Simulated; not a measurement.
Hf$_{2}$S (P6_3/mmc) under several functionals

Plane-wave DFT with scalar-relativistic PAW potentials. The same structure was relaxed (cell and atoms, symmetry kept) in separate runs at each level. Whether it is the stable form of this composition wasn't checked. No spin polarisation.

| level | cutoff (eV) | k mesh | V (Å³/atom) | a (Å) | c (Å) | B0 (GPa) |
| --- | --- | --- | --- | --- | --- | --- |
| PBEsol | 420 | 12×12×4 | 18.855 | 3.347 | 11.664 | 141 |
| r2SCAN | 500 | 12×12×4 | 19.377 | 3.381 | 11.741 | 138 |
| PBE | 420 | 12×12×4 | 19.560 | 3.388 | 11.805 | 130 |

Task: Where does LDA (420 eV, k mesh 12×12×4) fall?

Result: V (Å³/atom) 18.387, a (Å) 3.319, c (Å) 11.563. Its volume is the smallest of the set. The usual order of volumes, LDA < PBEsol < PBE, holds here (18.387, 18.855, 19.560 Å³/atom). As a rule LDA overbinds; PBEsol, built on the gradient expansion of slowly varying densities, lies between LDA and PBE; PBE's stronger gradient term for exchange weakens bonds. r2SCAN lies 0.9 % under PBE in volume. B0 goes from 140.7 to 129.6 GPa as the volume grows by 3.7 %; on one curve with B' = 3.9 the volume alone, B ∝ V^(−B'), would give 121.7 GPa, and the rest of the difference is the functional's own stiffness.

Spin–orbit coupling is left out, which can shift energies with elements as heavy as these.

Time and hardware: 22 of the runs behind this (inputs of 6 atoms) took 83 s to 6.6 min of wall time each (median 2 min), on 1 to 2 threads of various Arm Neoverse and Intel Xeon processors. Of these: PBEsol cell relaxation, 83 s on 2 threads; r2SCAN cell relaxation, 6.6 min on one thread. Each time covers all that its run computed. The hosts were shared with other jobs. The program was a development build.
